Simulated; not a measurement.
# LiH: a run for elastic constants

The task is a run for elastic constants on LiH. The structure is shown as the input types it.

Program: an electronic-structure code. Level of theory: DFT, PBEsol, all-electron LAPW, scalar-relativistic; elastic constants from stresses of strained cells. These are calculated values, not measurements.

1 further run of the same task is left out (it didn't finish).

**What is known from experiment.**

Exciton reflection from bulk crystals cleaved in liquid helium places the 1s maximum at 4950 meV for LiH and 5043 meV for LiD at 2 K [3]. Adding the exciton binding energy, taken from the 1s and 2s peaks with a hydrogen-like series, gives interband gaps of 4992 meV and 5095 meV respectively [3]. The transition is assigned as direct, X₁–X₄ [1]. These gaps include zero-point motion. Because the gap widens on deuteration, a static-lattice gap should lie above both values, and above that of LiH by more than the isotope difference itself.

The binding energies are 42 meV in LiH and 52 meV in LiD [3]. An increase of 10 ± 1 meV from ⁷LiH to ⁷LiD is also reported from reflection and luminescence [1], but it may rest on the same spectra and should not be taken as an independent check.

For ⁶LiH at 78 K the gap is 4980 meV [3]. Both temperature and lithium mass differ from the 2 K measurement on LiH, so the 12 meV decrease is not a pure isotope effect.

Incoherent inelastic neutron scattering on polycrystalline powder at 20.1 K gives a hydrogen Einstein frequency of 109.2 ± 0.9 meV [2]. This is the square root of the second moment of the hydrogen-projected phonon density of states, not the energy of a single mode.

Phonon replicas in low-temperature exciton luminescence are spaced by about 140 meV, close to the LO phonon energy in mid-zone [1].

Less certain is the 103 meV isotope shift reported for the exciton line in both emission and reflection [1]. The 1s maxima above differ by only 93 meV; 103 meV is instead the difference between the derived gaps.

Sources

[1] "Direct observation of the e3ffect of isotope-induced disorder on the exciton binding energy in LiHxD1-x mixed crystals" (2008, arXiv:0807.2130)
[2] "Quantum hydrogen vibrational dynamics in LiH: new neutron measurements and variational Monte Carlo simulations" (2004, arXiv:cond-mat/0403322)
[3] "Isotope dependence of band-gap energy" (2008, arXiv:0807.2152)

The runs below aren't set against these values.

**1. The structure to begin with**

The structure is cubic, space group Fm-3m (No. 225). The conventional cell has a = 3.981 Å, b = 3.981 Å, c = 3.981 Å, α = 90.00°, β = 90.00°, γ = 90.00°. Li (site symmetry m-3m) is surrounded by 6 H at 1.99 Å. Around H (site symmetry m-3m) lie 6 Li at 1.99 Å.

Coordinates:

```cif
data_structure
_symmetry_space_group_name_H-M 'Fm-3m'
_symmetry_Int_Tables_number 225
_cell_length_a 3.9807
_cell_length_b 3.9807
_cell_length_c 3.9807
_cell_angle_alpha 90.000
_cell_angle_beta 90.000
_cell_angle_gamma 90.000
_cell_volume 63.08
loop_
_atom_site_label
_atom_site_type_symbol
_atom_site_symmetry_multiplicity
_atom_site_Wyckoff_symbol
_atom_site_fract_x
_atom_site_fract_y
_atom_site_fract_z
_atom_site_occupancy
Li1 Li 4 a 0.00000 0.00000 0.00000 1
H1 H 4 b 0.50000 0.00000 0.00000 1
```

**2. The run**

input.yaml

```yaml
crystal:
  lattice:
    - [0.0, 1.99037050277, 1.99037050277]
    - [1.99037050277, 0.0, 1.99037050277]
    - [1.99037050277, 1.99037050277, 0.0]
  atoms:
    - { symbol: Li, position: [0.0, 0.0, 0.0] }
    - { symbol: H, position: [0.5, 0.5, 0.5] }
kpoints:
  mp_grid: { grid: [10, 10, 10] }
scf:
  max_iter: 75
hamiltonian:
  xc: pbesol
  pseudopotentials: { kind: all_electron, lapw: { basis_error: 0.0005 } }
elastic:
  mode: relaxed_ion
  stencil: two_point
  amplitude: 0.005
```

Run with:

```console
dft run input.yaml --threads 1 --pin off --max-ram 2560MiB --backend cpu --events-out ev --progress --plain --runs-dir out
```

Q: Will this input give a usable result? If not, why, and what should change?

The run ended at the input check. It says: «`scf.occupations.method` is required: fixed only where the cell keeps a band gap throughout the run, explicit beside scf.occupations.values (under evaluate: without them) ...»

The suspect setting: scf.occupations.method is missing. A required setting is missing, and the program won't guess it.

The cure: set scf.occupations.method to fixed.
